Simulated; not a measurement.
## Sensitivity of the gradients in TlCl with sulfur replacing Cl to the input

This input was run with an electronic-structure code:

```yaml
crystal:
  lattice:
    - [6.4070644404, -6.1110168906, 0.0]
    - [0.0, 12.2220337812, 0.0]
    - [0.0, 0.0, 9.43413778]
  atoms:
    - { symbol: Tl, position: [0.3333333333, 0.2798116867, 0.375] }
    - { symbol: Tl, position: [0.3333333333, 0.2798116867, 0.875] }
    - { symbol: Tl, position: [0.6666666667, 0.9464783533, 0.375] }
    - { symbol: Tl, position: [0.6666666667, 0.9464783533, 0.875] }
    - { symbol: Tl, position: [0.0, 0.61314502, 0.375] }
    - { symbol: Tl, position: [0.0, 0.61314502, 0.875] }
    - { symbol: Tl, position: [0.3333333333, 0.0535216467, 0.125] }
    - { symbol: Tl, position: [0.3333333333, 0.0535216467, 0.625] }
    - { symbol: Tl, position: [0.6666666667, 0.7201883133, 0.125] }
    - { symbol: Tl, position: [0.6666666667, 0.7201883133, 0.625] }
    - { symbol: Tl, position: [0.0, 0.38685498, 0.125] }
    - { symbol: Tl, position: [0.0, 0.38685498, 0.625] }
    - { symbol: S, position: [0.3333333333, 0.8101622767, 0.125] }
    - { symbol: Cl, position: [0.3333333333, 0.8101622767, 0.625] }
    - { symbol: Cl, position: [0.6666666667, 0.4768289433, 0.125] }
    - { symbol: Cl, position: [0.6666666667, 0.4768289433, 0.625] }
    - { symbol: Cl, position: [0.0, 0.14349561, 0.125] }
    - { symbol: Cl, position: [0.0, 0.14349561, 0.625] }
    - { symbol: Cl, position: [0.3333333333, 0.5231710567, 0.375] }
    - { symbol: Cl, position: [0.3333333333, 0.5231710567, 0.875] }
    - { symbol: Cl, position: [0.6666666667, 0.1898377233, 0.375] }
    - { symbol: Cl, position: [0.6666666667, 0.1898377233, 0.875] }
    - { symbol: Cl, position: [0.0, 0.85650439, 0.375] }
    - { symbol: Cl, position: [0.0, 0.85650439, 0.875] }
total_charge: -1
kpoints:
  mp_grid: { grid: [2, 2, 1] }
scf:
  occupations: { method: fermi_dirac, width: 0.01 }
  mixing: { preconditioner: none }
hamiltonian:
  xc: pbe
  pseudopotentials: { kind: paw }
output:
  forces: true
  stress: true
  populations: true
  efg:
    quadrupole_moments_barn: { S: -0.0694, Cl: -0.08112 }
    contact_densities: true
```

It converged. Of its output the block on the nuclei alone is shown, without the SCF iterations, energies, forces and stress (one atom of each set):

```
--- PAW observables at the nuclei: V_zz in 10²¹ V/m², potentials from the cell's mean, atoms counted from 1 ---
  atom   1  Tl V_zz =    -4.533926   η = 0.7232   by run symmetry: allowed
            electrostatic potential = -17128.798007 V   contact ρ = 15284036.334291 e/Å³
  atom   3  Tl V_zz =   -13.326372   η = 0.4862   by run symmetry: allowed
            electrostatic potential = -17129.076572 V   contact ρ = 15284009.256518 e/Å³
  atom   7  Tl V_zz =   -29.862122   η = 0.0942   by run symmetry: allowed
            electrostatic potential = -17129.204834 V   contact ρ = 15283976.182124 e/Å³
  atom   8  Tl V_zz =    -4.182183   η = 0.5119   by run symmetry: allowed
            electrostatic potential = -17128.725970 V   contact ρ = 15284034.451391 e/Å³
  atom   9  Tl V_zz =    -6.557635   η = 0.2371   by run symmetry: allowed
            electrostatic potential = -17128.893330 V   contact ρ = 15284043.360650 e/Å³
  atom  10  Tl V_zz =    -4.497920   η = 0.9085   by run symmetry: allowed
            electrostatic potential = -17128.788487 V   contact ρ = 15284040.442507 e/Å³
  atom  13  S  V_zz =    +0.327122   η = 0.2326   by run symmetry: allowed   C_q = -0.5489 MHz
            electrostatic potential = -1634.683989 V   contact ρ = 19770.034362 e/Å³
  atom  14  Cl V_zz =    +1.247824   η = 0.8511   by run symmetry: allowed   C_q = -2.4476 MHz
            electrostatic potential = -1776.871641 V   contact ρ = 24096.264972 e/Å³
  atom  15  Cl V_zz =    -0.989442   η = 0.6623   by run symmetry: allowed   C_q = +1.9408 MHz
            electrostatic potential = -1776.894685 V   contact ρ = 24096.348425 e/Å³
  atom  16  Cl V_zz =    -1.020670   η = 0.8234   by run symmetry: allowed   C_q = +2.0020 MHz
            electrostatic potential = -1776.890385 V   contact ρ = 24096.512030 e/Å³
  atom  19  Cl V_zz =    +0.568800   η = 0.6275   by run symmetry: allowed   C_q = -1.1157 MHz
            electrostatic potential = -1776.807066 V   contact ρ = 24096.362346 e/Å³
  atom  21  Cl V_zz =    -0.777035   η = 0.5030   by run symmetry: allowed   C_q = +1.5241 MHz
            electrostatic potential = -1776.891102 V   contact ρ = 24096.359909 e/Å³
```

(1) Can these gradients be trusted, and how do they compare with a run on standard settings?

Results:

(1) Not as converged values. Against the standard input the change is `kpoints.mp_grid.grid`: [3, 3, 2] → [2, 2, 1]; `scf.mixing.preconditioner`: not typed → none. A site carries the number of its first atom; V_zz in 10²¹ V/m².

```csv
site,V_zz standard,η standard,V_zz here,η here
Tl1,4.79,0.79,-4.53,0.72
Tl3,-13.55,0.43,-13.33,0.49
Tl7,-29.7,0.13,-29.9,0.09
Tl8,4.14,0.83,-4.18,0.51
Tl9,-6.33,0.49,-6.56,0.24
Tl10,5.02,0.74,-4.50,0.91
S,-0.69,0.92,0.33,0.23
Cl14,-0.98,1.00,1.25,0.85
Cl15,-1.02,0.78,-0.99,0.66
Cl16,0.88,0.94,-1.02,0.82
Cl19,0.65,0.48,0.57,0.63
Cl21,-0.78,0.84,-0.78,0.50
```

The largest change of V_zz along a kept axis is on Tl9, from -6.33 to -6.56. The whole tensor moves most on Tl3, by 1.45 along its most changed direction. In per cent, |V_zz| changes by -2 to +4 on Tl, -12 to 0 on Cl (all sites that start above 0.5, bar those whose gradient vanishes or changes sign or whose main axis turns by over 40°). Where |V_zz| stays above 0.1 and the axes keep their order, η moves most on Cl21, from 0.84 to 0.50. On Tl10, Tl1, Tl8, Cl14, Cl16, S the largest principal value lies along another axis in the second run, so the two V_zz can't be compared directly. SCF iterations: 8 and 10. In the changed run the k-mesh is coarser than the standard one, so its values aren't converged ones.

On the reference run: The defect repeats with the cell of 24 atoms, so it feels its images: sites between two images don't show the values beside a lone defect, and zeros or small values of η there can come from the images' arrangement. Cl and Tl carry a gradient in the pure host already, so the values there aren't the defect's effect alone. A uniform background compensates the cell's charge. Spin–orbit coupling is left out, which by the program's warning shifts gradients at and beside heavy atoms such as Tl by some per cent, and by up to a factor of two. The neighbours have not yet relaxed around the defect (largest force 0.68 eV/Å), so a real crystal will differ.

Run times: of two timed runs behind this (inputs of 24 atoms), the shorter took 21 s of wall time and the longer 57 s, on one thread of Intel Xeon 6975P-C (Granite Rapids). Launch command: `dft run input.yaml --threads 1 --pin off --max-ram 3072MiB --backend cpu --events-out ev --progress --plain --runs-dir out`. The machines were shared, so the times are rough. The program was a development build.
